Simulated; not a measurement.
## CdTe with Sb replacing Cd — gradients around a point defect

Defect: Sb replacing Cd, cell charge +1, 54 atoms; a supercell of CdTe (zinc blende type, F-43m) built from a structure deposited in the COD (the entry's cell lengths or inner coordinates differ somewhat from later room-temperature determinations), with all atoms left at the host's positions.

Space group F-43m (No. 216); a = 19.2300 Å.

```csv
site,Wyckoff,site symmetry,x,y,z
Sb,4a,-43m,0.0000,0.0000,0.0000
Cd2,48h,..m,0.1667,0.0000,0.1667
Cd5,16e,.3m,0.3333,0.8333,0.1667
Cd9,16e,.3m,0.6667,0.6667,0.3333
Cd15,24f,2.mm,0.5000,0.6667,0.5000
Te28,16e,.3m,0.0833,0.9167,0.0833
Te29,24g,2.mm,0.2500,0.9167,0.2500
Te33,48h,..m,0.5833,0.7500,0.4167
Te41,16e,.3m,0.4167,0.5833,0.4167
Te54,4c,-43m,0.7500,0.2500,0.7500
```

One atom of each set is listed; the run and its k-mesh use a cell of 54 atoms with edges of 13.60, 13.60, 13.60 Å.

All values are calculated (DFT, PBE, plane waves and PAW, scalar-relativistic, 420 eV cutoff, Γ-centred 2×2×2 k-points, Fermi–Dirac smearing 0.01 eV, cell charge +1), not measured.

Conventions: |V_zz| ≥ |V_yy| ≥ |V_xx|, η = (V_xx − V_yy)/V_zz, C_Q = eQV_zz/h.

Moments used: Q(121Sb) = -543.0 mb. A dash for C_Q marks nuclei without such a moment.

(1) List the sites by distance from the defect with their parameters.

Results:

(1) The run is not spin-polarised.

```csv
site,atoms alike,distance (Å),to the next image (Å),V_zz (10²¹ V/m²),η,C_Q (MHz)
Sb,1,0.00,13.60,0.00,–,0
Te28,4,2.78,11.44,17.27,0.00,–
Cd2,12,4.53,9.07,2.40,0.06,–
Te33,12,5.31,9.48,-1.86,0.09,–
Cd15,6,6.41,10.14,0.28,0.77,–
Te29,6,6.99,6.99,4.05,0.27,–
Cd5,4,7.85,7.85,-0.36,0.00,–
Cd9,4,7.85,7.85,-0.33,0.00,–
Te41,4,8.33,8.33,-0.069,0.00,–
Te54,1,8.33,8.33,0.00,–,–
```

In the pure host every site is cubic and has no gradient, so all of these come from the defect and its images.

The impurity has 4 Te at 2.78 Å.

The defect repeats with the cell of 54 atoms, so it feels its images. Te29, Cd5, Cd9, Te41 and Te54 lie about as near to a second image as to the first, so V_zz and η there (zeros too) aren't those beside a lone defect. A uniform background compensates the cell's charge. Without spin–orbit coupling the gradients at and beside Te can be off by some per cent, at some sites by more. With a gap of 0.7 eV on this mesh, small gradients can still move by 0.1 × 10²¹ V/m² or more as the k-mesh gets denser. The neighbours have not yet relaxed around the defect (largest force 1.1 eV/Å), and relaxing can change the values around it severalfold.

Cost: a run of the calculation behind this (54 atoms in its input) took 3.1 min on 4 threads of Arm Neoverse V1, with a peak memory of 6 GiB. The command was `dft run input.yaml --threads 4 --pin off --max-ram 10240MiB --backend cpu --events-out ev --progress --plain --runs-dir out`. The machine was shared with other jobs. The program was a development build.
